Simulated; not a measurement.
Bands of InHg

```yaml
crystal:
  lattice:
    - [1.78600, 1.03115, 4.38933]
    - [-1.78600, 1.03115, 4.38933]
    - [0.00000, -2.06230, 4.38933]
  atoms:
    - { symbol: In, position: [0.50000, 0.50000, 0.50000] }
    - { symbol: Hg, position: [0.00000, 0.00000, 0.00000] }
```

Atoms are numbered in the order listed.

The cell comes from COD entry 2106113, which wasn't checked; take it as a given geometry.

The calculation used DFT, PBE, all-electron LAPW, Dirac equation with spin-orbit coupling.

Numerical set-up: a Γ-centred 14×14×14 k mesh, Fermi–Dirac smearing of 0.03 eV, basis error target 1 meV/atom, no spin polarisation.

Points in fractions of the reciprocal vectors of this cell: Γ (0, 0, 0), T (0.5, 0.5, 0.5), H2 (0.797, 0.203, 0.5), H0 (0.5, -0.203, 0.203), L (0.5, 0, 0), S0 (0.352, -0.352, 0), S2 (0.648, 0, 0.352), F (0.5, 0, 0.5). The path joins them by straight lines in the order Γ–T–H2–H0–L–Γ–S0–S2–F; legs that retrace an earlier one aren't tabulated. Energies are in eV from the Fermi level.

(1) Metal or insulator at this level of theory?

(2) Tabulate bands 50 to 57, counted from the lowest band of the run, along the path.

Results:

(1) No gap opens: metallic or semimetallic.

(2) 
```json
{"k (1/Å)": "0.00", "point": "Γ", "band 50": "-6.49", "band 51": "-6.29", "band 52": "-6.29", "band 53": "-1.15", "band 54": "-1.15", "band 55": "0.50", "band 56": "0.50", "band 57": "6.09"}
{"k (1/Å)": "0.14", "point": "", "band 50": "-6.49", "band 51": "-6.30", "band 52": "-6.30", "band 53": "-2.21", "band 54": "-2.21", "band 55": "1.71", "band 56": "1.71", "band 57": "6.17"}
{"k (1/Å)": "0.29", "point": "", "band 50": "-6.51", "band 51": "-6.32", "band 52": "-6.32", "band 53": "-3.66", "band 54": "-3.66", "band 55": "3.58", "band 56": "3.58", "band 57": "6.44"}
{"k (1/Å)": "0.43", "point": "", "band 50": "-6.52", "band 51": "-6.34", "band 52": "-6.34", "band 53": "-4.98", "band 54": "-4.98", "band 55": "5.53", "band 56": "5.53", "band 57": "6.91"}
{"k (1/Å)": "0.57", "point": "", "band 50": "-6.55", "band 51": "-6.36", "band 52": "-6.36", "band 53": "-6.03", "band 54": "-6.03", "band 55": "6.90", "band 56": "6.90", "band 57": "7.78"}
{"k (1/Å)": "0.72", "point": "T", "band 50": "-6.57", "band 51": "-6.37", "band 52": "-6.37", "band 53": "-6.37", "band 54": "-6.37", "band 55": "7.44", "band 56": "7.44", "band 57": "7.61"}
{"k (1/Å)": "0.92", "point": "", "band 50": "-6.54", "band 51": "-6.35", "band 52": "-6.35", "band 53": "-6.25", "band 54": "-6.25", "band 55": "5.54", "band 56": "5.54", "band 57": "5.77"}
{"k (1/Å)": "1.13", "point": "", "band 50": "-6.47", "band 51": "-6.16", "band 52": "-6.16", "band 53": "-5.80", "band 54": "-5.80", "band 55": "3.17", "band 56": "3.17", "band 57": "3.40"}
{"k (1/Å)": "1.34", "point": "", "band 50": "-6.41", "band 51": "-5.34", "band 52": "-5.34", "band 53": "-4.94", "band 54": "-4.94", "band 55": "1.03", "band 56": "1.03", "band 57": "1.25"}
{"k (1/Å)": "1.55", "point": "", "band 50": "-6.38", "band 51": "-4.06", "band 52": "-4.06", "band 53": "-3.73", "band 54": "-3.73", "band 55": "-0.72", "band 56": "-0.72", "band 57": "-0.53"}
{"k (1/Å)": "1.76", "point": "H2", "band 50": "-6.40", "band 51": "-3.14", "band 52": "-3.14", "band 53": "-2.66", "band 54": "-2.66", "band 55": "-1.67", "band 56": "-1.67", "band 57": "-1.11"}
{"k (1/Å)": "1.86", "point": "", "band 50": "-6.41", "band 51": "-3.19", "band 52": "-3.19", "band 53": "-2.72", "band 54": "-2.72", "band 55": "-1.70", "band 56": "-1.70", "band 57": "-0.59"}
{"k (1/Å)": "1.97", "point": "", "band 50": "-6.41", "band 51": "-3.23", "band 52": "-3.23", "band 53": "-2.80", "band 54": "-2.80", "band 55": "-1.77", "band 56": "-1.77", "band 57": "0.25"}
{"k (1/Å)": "2.08", "point": "", "band 50": "-6.41", "band 51": "-3.23", "band 52": "-3.23", "band 53": "-2.80", "band 54": "-2.80", "band 55": "-1.77", "band 56": "-1.77", "band 57": "0.25"}
{"k (1/Å)": "2.18", "point": "", "band 50": "-6.41", "band 51": "-3.19", "band 52": "-3.19", "band 53": "-2.72", "band 54": "-2.72", "band 55": "-1.70", "band 56": "-1.70", "band 57": "-0.59"}
{"k (1/Å)": "2.29", "point": "H0", "band 50": "-6.40", "band 51": "-3.14", "band 52": "-3.14", "band 53": "-2.66", "band 54": "-2.66", "band 55": "-1.67", "band 56": "-1.67", "band 57": "-1.11"}
{"k (1/Å)": "2.43", "point": "", "band 50": "-6.45", "band 51": "-3.44", "band 52": "-3.44", "band 53": "-3.18", "band 54": "-3.18", "band 55": "-0.73", "band 56": "-0.73", "band 57": "-0.08"}
{"k (1/Å)": "2.57", "point": "", "band 50": "-6.46", "band 51": "-3.89", "band 52": "-3.89", "band 53": "-3.79", "band 54": "-3.79", "band 55": "0.65", "band 56": "0.65", "band 57": "1.35"}
{"k (1/Å)": "2.72", "point": "", "band 50": "-6.40", "band 51": "-4.44", "band 52": "-4.44", "band 53": "-4.06", "band 54": "-4.06", "band 55": "1.92", "band 56": "1.92", "band 57": "2.32"}
{"k (1/Å)": "2.86", "point": "", "band 50": "-6.30", "band 51": "-4.84", "band 52": "-4.84", "band 53": "-4.19", "band 54": "-4.19", "band 55": "1.91", "band 56": "1.91", "band 57": "2.12"}
{"k (1/Å)": "3.00", "point": "L", "band 50": "-6.24", "band 51": "-5.00", "band 52": "-5.00", "band 53": "-4.23", "band 54": "-4.23", "band 55": "1.83", "band 56": "1.83", "band 57": "2.06"}
{"k (1/Å)": "3.21", "point": "", "band 50": "-6.35", "band 51": "-5.90", "band 52": "-5.90", "band 53": "-2.83", "band 54": "-2.83", "band 55": "1.08", "band 56": "1.08", "band 57": "3.24"}
{"k (1/Å)": "3.42", "point": "", "band 50": "-6.52", "band 51": "-6.23", "band 52": "-6.23", "band 53": "-1.35", "band 54": "-1.35", "band 55": "1.06", "band 56": "1.06", "band 57": "3.08"}
{"k (1/Å)": "3.63", "point": "", "band 50": "-6.49", "band 51": "-6.35", "band 52": "-6.35", "band 53": "-1.00", "band 54": "-1.00", "band 55": "1.45", "band 56": "1.45", "band 57": "3.08"}
{"k (1/Å)": "3.84", "point": "", "band 50": "-6.48", "band 51": "-6.33", "band 52": "-6.33", "band 53": "-1.09", "band 54": "-1.09", "band 55": "0.77", "band 56": "0.77", "band 57": "5.13"}
{"k (1/Å)": "4.05", "point": "Γ", "band 50": "-6.49", "band 51": "-6.29", "band 52": "-6.29", "band 53": "-1.15", "band 54": "-1.15", "band 55": "0.50", "band 56": "0.50", "band 57": "6.09"}
{"k (1/Å)": "4.29", "point": "", "band 50": "-6.47", "band 51": "-6.35", "band 52": "-6.35", "band 53": "-0.76", "band 54": "-0.76", "band 55": "0.56", "band 56": "0.56", "band 57": "4.88"}
{"k (1/Å)": "4.54", "point": "", "band 50": "-6.48", "band 51": "-6.30", "band 52": "-6.30", "band 53": "0.17", "band 54": "0.17", "band 55": "0.52", "band 56": "0.52", "band 57": "2.98"}
{"k (1/Å)": "4.79", "point": "", "band 50": "-6.51", "band 51": "-5.94", "band 52": "-5.94", "band 53": "-0.67", "band 54": "-0.67", "band 55": "0.74", "band 56": "0.74", "band 57": "2.81"}
{"k (1/Å)": "5.04", "point": "", "band 50": "-6.48", "band 51": "-4.86", "band 52": "-4.86", "band 53": "-2.11", "band 54": "-2.11", "band 55": "-0.43", "band 56": "-0.43", "band 57": "2.10"}
{"k (1/Å)": "5.28", "point": "S0", "band 50": "-6.41", "band 51": "-3.24", "band 52": "-3.24", "band 53": "-2.81", "band 54": "-2.81", "band 55": "-1.78", "band 56": "-1.78", "band 57": "0.47"}
{"k (1/Å)": "5.38", "point": "", "band 50": "-6.42", "band 51": "-3.28", "band 52": "-3.28", "band 53": "-2.89", "band 54": "-2.89", "band 55": "-1.56", "band 56": "-1.56", "band 57": "0.14"}
{"k (1/Å)": "5.48", "point": "", "band 50": "-6.43", "band 51": "-3.31", "band 52": "-3.31", "band 53": "-2.95", "band 54": "-2.95", "band 55": "-1.21", "band 56": "-1.21", "band 57": "-0.37"}
{"k (1/Å)": "5.58", "point": "", "band 50": "-6.43", "band 51": "-3.31", "band 52": "-3.31", "band 53": "-2.95", "band 54": "-2.95", "band 55": "-1.21", "band 56": "-1.21", "band 57": "-0.37"}
{"k (1/Å)": "5.67", "point": "", "band 50": "-6.42", "band 51": "-3.28", "band 52": "-3.28", "band 53": "-2.89", "band 54": "-2.89", "band 55": "-1.56", "band 56": "-1.56", "band 57": "0.14"}
{"k (1/Å)": "5.77", "point": "S2", "band 50": "-6.41", "band 51": "-3.24", "band 52": "-3.24", "band 53": "-2.81", "band 54": "-2.81", "band 55": "-1.78", "band 56": "-1.78", "band 57": "0.47"}
{"k (1/Å)": "5.88", "point": "", "band 50": "-6.35", "band 51": "-3.38", "band 52": "-3.38", "band 53": "-2.26", "band 54": "-2.26", "band 55": "-2.07", "band 56": "-2.07", "band 57": "-0.12"}
{"k (1/Å)": "5.98", "point": "", "band 50": "-6.28", "band 51": "-3.53", "band 52": "-3.53", "band 53": "-2.66", "band 54": "-2.66", "band 55": "-1.36", "band 56": "-1.36", "band 57": "-0.61"}
{"k (1/Å)": "6.09", "point": "", "band 50": "-6.20", "band 51": "-3.64", "band 52": "-3.64", "band 53": "-2.97", "band 54": "-2.97", "band 55": "-1.07", "band 56": "-1.07", "band 57": "-0.79"}
{"k (1/Å)": "6.19", "point": "", "band 50": "-6.14", "band 51": "-3.69", "band 52": "-3.69", "band 53": "-3.16", "band 54": "-3.16", "band 55": "-1.27", "band 56": "-1.27", "band 57": "-0.58"}
{"k (1/Å)": "6.29", "point": "F", "band 50": "-6.12", "band 51": "-3.71", "band 52": "-3.71", "band 53": "-3.23", "band 54": "-3.23", "band 55": "-1.35", "band 56": "-1.35", "band 57": "-0.52"}
```

Time and hardware: the run behind this (2 atoms in its input) took 7.5 min on one thread (processor not recorded). The program was a development build.
